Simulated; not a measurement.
From HfTe3 to HfS3

The calculation used an electronic-structure code, DFT PBE, scalar-relativistic, plane waves, PAW. All cells share a 420 eV cutoff and Γ-centred k meshes spaced at most about 0.3 Å⁻¹ (about 0.25 or finer for metals, 2π included). No spin polarisation.

Energies over the elements count from the elements' standard structures at the same level, with no fitted energy shifts.

HfTe3 in the anti-Na3As type (P6_3/mmc (No. 194); invented) has a = 5.153 Å, c = 9.480 Å, 27.25 Å³/atom, shortest distance 2.97 Å (Hf–Te), formation energy -0.24 eV/atom, no gap on its mesh:

```cif
data_structure
_symmetry_space_group_name_H-M 'P 1'
_symmetry_Int_Tables_number 1
_cell_length_a 5.1527
_cell_length_b 5.1527
_cell_length_c 9.4803
_cell_angle_alpha 90.000
_cell_angle_beta 90.000
_cell_angle_gamma 120.000
_cell_volume 217.98
loop_
_atom_site_label
_atom_site_type_symbol
_atom_site_fract_x
_atom_site_fract_y
_atom_site_fract_z
_atom_site_occupancy
Hf1 Hf 0.33333 0.66667 0.25000 1
Hf2 Hf 0.66667 0.33333 0.75000 1
Te1 Te 0.00000 0.00000 0.25000 1
Te2 Te 0.00000 0.00000 0.75000 1
Te3 Te 0.33333 0.66667 0.58270 1
Te4 Te 0.66667 0.33333 0.08270 1
Te5 Te 0.33333 0.66667 0.91730 1
Te6 Te 0.66667 0.33333 0.41730 1
```

Problem. The element S takes the place of Te, and the cell is relaxed in the same type. What changes?

Solution. HfS3 (invented) has a = 4.471 Å, c = 8.303 Å, 17.97 Å³/atom, shortest distance 2.58 Å (Hf–S), formation energy -0.58 eV/atom, no gap on its mesh. The volume per atom changes by -34.1 % and the formation energy by -0.34 eV/atom (from unrounded values). The covalent radius goes from 1.38 Å (Te) to 1.05 Å (S), a change of -0.33 Å, and the nearest contact of that site goes from 2.97 Å (Te–Hf) to 2.58 Å (S–Hf); the electronegativity goes from 2.10 to 2.58. The lowest form of HfTe3 computed here is another, P2_1/m (Materials Project), 0.38 eV/atom lower. That form is held by weak contacts, which a level without dispersion describes poorly. The lowest form of HfS3 computed here is another, P2_1/m (Materials Project), 0.61 eV/atom lower. That form is held by weak contacts, which a level without dispersion describes poorly.

Space group P6_3/mmc (No. 194). a = 4.471 Å, b = 4.471 Å, c = 8.303 Å, α = 90.00°, β = 90.00°, γ = 120.00°
```tsv
atom	site	symmetry	x	y	z
Hf	2c	-6m2	0.3333	0.6667	0.2500
S	2b	-6m2	0.0000	0.0000	0.2500
S	4f	3m.	0.3333	0.6667	0.5838
```

These runs have no spin–orbit coupling, which can matter for Hf and Te. The reference forms of S and Te are held partly by dispersion forces, which this level lacks. A cell with a lower form of its own composition isn't stable at this level. Some candidate types were left out of the draw beforehand, so a known form may be missing.
